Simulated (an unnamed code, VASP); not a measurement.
This is a calculation of HgTe for the unnamed code.

Contents of input.yaml:

```yaml
crystal:
  lattice:
    - [0.0, 3.1150838257, 3.1150838257]
    - [3.1150838257, 0.0, 3.1150838257]
    - [3.1150838257, 3.1150838257, 0.0]
  atoms:
    - { symbol: Hg, position: [0.0, 0.0, 0.0] }
    - { symbol: Te, position: [0.5, 0.5, 0.5] }
hamiltonian:
  xc: lda
  pseudopotentials: { kind: paw }
kpoints:
  mp_grid: { grid: [7, 7, 7] }
scf:
  occupations: { method: fermi_dirac, width: 0.05 }
output:
  forces: true
  stress: true
  eigenvalues: true
```

Potentials or basis: unnamed-code PAW.

Launch:

```console
$ dft run input.yaml --threads 2 --pin off --max-ram 5632MiB --backend cpu --events-out ev --progress --plain --runs-dir out
```

Task: Set up the same calculation for VASP 6.6.1. Potentials there: VASP PAW LDA potentials, release 64 (Hg, Te).

Result: As run (the cutoff follows the program's own potentials):

File INCAR:

```
  PREC = Accurate
  ENCUT = 520
  EDIFF = 1E-7
  ISMEAR = -1
  SIGMA = 0.05
  LREAL = False
  LASPH = True
  NELM = 60
  ALGO = Normal
  ISIF = 2
  LWAVE = False
  LCHARG = False
  NBANDS = 16
```

File KPOINTS:

```
regular mesh
0
Gamma
  7 7 7
```

Contents of POSCAR:

```
HgTe
1.0
    0.0000000000      3.1150838257      3.1150838257
    3.1150838257      0.0000000000      3.1150838257
    3.1150838257      3.1150838257      0.0000000000
Hg Te
1 1
Direct
    0.0000000000      0.0000000000      0.0000000000
    0.5000000000      0.5000000000      0.5000000000
```

Potentials or basis: VASP PAW LDA potentials, release 64 (Hg, Te).

Command:

```console
$ cat potpaw_LDA.64/Hg/POTCAR potpaw_LDA.64/Te/POTCAR > POTCAR
$ mpirun -np 1 vasp_std > vasp.out
```

Both were run:

|  | VASP | unnamed code | unnamed code less VASP |
| --- | --- | --- | --- |
| gap on the k mesh at the Fermi level (eV) | none | none | - |
| pressure (GPa) | -6.3 | -6.5 | -0.21 |

A gap of «none» marks a metal or a gap that the smearing closes. The two sets of potentials don't hold the same shells in valence.

Caveats: the PAW data sets come from PBE, with cores solved anew for the run's functional, which leaves a small shift of forces and pressure (unnamed code). The runs have no spin-orbit coupling, so splittings on Hg, Te are missing.

Cost of the runs:

|  | unnamed code | VASP |
| --- | --- | --- |
| wall time | 0.41 s | not given |
| run on | 2 threads | 1 core |
| processor | AMD EPYC 9B45 (Zen 5) | Intel Xeon 6975P-C |
| launch command | `dft run input.yaml --threads 2 --pin off --max-ram 5632MiB --backend cpu --events-out ev --progress --plain --runs-dir out` | `mpirun -np 1 vasp_std > vasp.out` |

Each run was timed once on a host shared with other jobs, which can slow it. A run may also have computed things that aren't shown. The unnamed code was a development build. These times show the scale of the cost.
